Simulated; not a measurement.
## Li4B7ClO12: do the settings matter for the field gradients?

This input was run with an electronic-structure code:

```yaml
crystal:
  lattice:
    - [4.3744397497, 2.525583967, 7.0450310907]
    - [-4.3744397497, 2.525583967, 7.0450310907]
    - [0.0, -5.0511679341, 7.0450310907]
  atoms:
    - { symbol: Li, position: [0.492803, 0.018197, 0.492696] }
    - { symbol: Li, position: [0.018197, 0.492696, 0.492803] }
    - { symbol: Li, position: [0.492696, 0.492803, 0.018197] }
    - { symbol: Li, position: [0.518197, 0.992803, 0.992696] }
    - { symbol: Li, position: [0.992803, 0.992696, 0.518197] }
    - { symbol: Li, position: [0.992696, 0.518197, 0.992803] }
    - { symbol: Li, position: [0.631919, 0.631919, 0.631919] }
    - { symbol: Li, position: [0.131919, 0.131919, 0.131919] }
    - { symbol: B, position: [0.400076, 0.400076, 0.400076] }
    - { symbol: B, position: [0.396673, 0.803934, 0.399898] }
    - { symbol: B, position: [0.399898, 0.396673, 0.803934] }
    - { symbol: B, position: [0.803934, 0.399898, 0.396673] }
    - { symbol: B, position: [0.896673, 0.899898, 0.303934] }
    - { symbol: B, position: [0.899898, 0.303934, 0.896673] }
    - { symbol: B, position: [0.900076, 0.900076, 0.900076] }
    - { symbol: B, position: [0.303934, 0.896673, 0.899898] }
    - { symbol: B, position: [0.252292, 0.748766, 0.247709] }
    - { symbol: B, position: [0.748766, 0.247709, 0.252292] }
    - { symbol: B, position: [0.247709, 0.252292, 0.748766] }
    - { symbol: B, position: [0.248766, 0.752292, 0.747709] }
    - { symbol: B, position: [0.752292, 0.747709, 0.248766] }
    - { symbol: B, position: [0.747709, 0.248766, 0.752292] }
    - { symbol: Cl, position: [0.24321, 0.24321, 0.24321] }
    - { symbol: Cl, position: [0.74321, 0.74321, 0.74321] }
    - { symbol: O, position: [0.38719, 0.247923, 0.562786] }
    - { symbol: O, position: [0.247923, 0.562786, 0.38719] }
    - { symbol: O, position: [0.562786, 0.38719, 0.247923] }
    - { symbol: O, position: [0.563198, 0.79558, 0.395918] }
    - { symbol: O, position: [0.387671, 0.809891, 0.242402] }
    - { symbol: O, position: [0.243789, 0.803962, 0.560718] }
    - { symbol: O, position: [0.242402, 0.387671, 0.809891] }
    - { symbol: O, position: [0.560718, 0.243789, 0.803962] }
    - { symbol: O, position: [0.395918, 0.563198, 0.79558] }
    - { symbol: O, position: [0.803962, 0.560718, 0.243789] }
    - { symbol: O, position: [0.79558, 0.395918, 0.563198] }
    - { symbol: O, position: [0.809891, 0.242402, 0.387671] }
    - { symbol: O, position: [0.887671, 0.742402, 0.309891] }
    - { symbol: O, position: [0.743789, 0.060718, 0.303962] }
    - { symbol: O, position: [0.063198, 0.895918, 0.29558] }
    - { symbol: O, position: [0.060718, 0.303962, 0.743789] }
    - { symbol: O, position: [0.895918, 0.29558, 0.063198] }
    - { symbol: O, position: [0.742402, 0.309891, 0.887671] }
    - { symbol: O, position: [0.747923, 0.88719, 0.062786] }
    - { symbol: O, position: [0.062786, 0.747923, 0.88719] }
    - { symbol: O, position: [0.88719, 0.062786, 0.747923] }
    - { symbol: O, position: [0.29558, 0.063198, 0.895918] }
    - { symbol: O, position: [0.309891, 0.887671, 0.742402] }
    - { symbol: O, position: [0.303962, 0.743789, 0.060718] }
kpoints:
  mp_grid: { grid: [3, 3, 3] }
scf:
  occupations: { method: fermi_dirac, width: 0.02 }
  mixing: { preconditioner: none }
hamiltonian:
  xc: pbe
  pseudopotentials: { kind: paw }
output:
  forces: true
  stress: true
  populations: true
  efg:
    quadrupole_moments_barn: { Li: -0.0401, B: 0.04059, Cl: -0.08112, O: -0.02558 }
    contact_densities: true
basis:
  ecutwfc: "300 eV"
```

It converged. Of its output the block on the nuclei alone is shown, without the SCF iterations, energies, forces and stress (one atom of each set):

```
--- PAW observables at the nuclei: V_zz in 10²¹ V/m², potentials from the cell's mean, atoms counted from 1 ---
  atom   1  Li V_zz =    +0.244464   η = 0.2518   by run symmetry: allowed   C_q = -0.2370 MHz
            electrostatic potential = -166.833408 V   contact ρ = 94.379222 e/Å³
  atom   7  Li V_zz =    -0.088294   η = 0.0000   by run symmetry: allowed   C_q = +0.0856 MHz
            electrostatic potential = -166.857088 V   contact ρ = 94.491417 e/Å³
  atom   9  B  V_zz =    +2.256527   η = 0.0000   by run symmetry: allowed   C_q = +2.2147 MHz
            electrostatic potential = -319.755284 V   contact ρ = 486.449979 e/Å³
  atom  10  B  V_zz =    +2.328747   η = 0.0982   by run symmetry: allowed   C_q = +2.2856 MHz
            electrostatic potential = -319.720510 V   contact ρ = 486.496437 e/Å³
  atom  17  B  V_zz =    +0.258682   η = 0.5652   by run symmetry: allowed   C_q = +0.2539 MHz
            electrostatic potential = -318.858195 V   contact ρ = 485.459032 e/Å³
  atom  23  Cl V_zz =    +2.724040   η = 0.0000   by run symmetry: allowed   C_q = -5.3431 MHz
            electrostatic potential = -1774.562450 V   contact ρ = 24093.610790 e/Å³
  atom  25  O  V_zz =    +9.124542   η = 0.4479   by run symmetry: allowed   C_q = -5.6437 MHz
            electrostatic potential = -617.739350 V   contact ρ = 2154.085525 e/Å³
  atom  28  O  V_zz =    +8.050613   η = 0.2474   by run symmetry: allowed   C_q = -4.9795 MHz
            electrostatic potential = -617.436583 V   contact ρ = 2154.325317 e/Å³
  atom  29  O  V_zz =    +8.605873   η = 0.5710   by run symmetry: allowed   C_q = -5.3229 MHz
            electrostatic potential = -617.758032 V   contact ρ = 2154.380278 e/Å³
  atom  30  O  V_zz =    +8.655862   η = 0.4454   by run symmetry: allowed   C_q = -5.3538 MHz
            electrostatic potential = -617.786660 V   contact ρ = 2154.328340 e/Å³
```

Question: Can these gradients be trusted, and how do they compare with a run on standard settings?

Answer: Not as converged values. Against the standard input the change is `scf.mixing.preconditioner`: not typed → none; `basis.ecutwfc`: not typed → 300 eV. A site carries the number of its first atom; V_zz in 10²¹ V/m².

```
site  atom  V_zz standard  η standard  V_zz here  η here
 Li1     1           0.25        0.24       0.24    0.25
 Li7     7         -0.090        0.00     -0.088    0.00
  B9     9           2.36        0.00       2.26    0.00
 B10    10           2.43        0.11       2.33    0.10
 B17    17           0.27        0.56       0.26    0.57
  Cl    23           2.74        0.00       2.72    0.00
 O25    25           9.59        0.45       9.12    0.45
 O28    28           8.48        0.25       8.05    0.25
 O29    29           9.05        0.57       8.61    0.57
 O30    30           9.08        0.44       8.66    0.45
```

The largest change of V_zz is on O25, from 9.59 to 9.12. In per cent, |V_zz| changes by -4 on B, -1 on Cl, -5 on O (all sites that start above 0.5). SCF iterations: 8 and 8. New warnings: cutoff below recommended. In the changed run the cutoff of 300 eV lies below the one recommended for these PAW files, so its values aren't converged ones.

On the reference run: With these PAW files V_zz is typically within 2 to 3 % of all-electron values, but misses above 10 % occur on Li.

Run times: of two timed runs behind this (inputs of 48 atoms), the shorter needed 68 s of wall time and the longer 1.7 min, on one thread of Arm Neoverse V1. Launch command: `dft run input.yaml --threads 1 --pin off --max-ram 2560MiB --backend cpu --events-out ev --progress --plain --runs-dir out`. The hosts were shared, and the program was a development build.
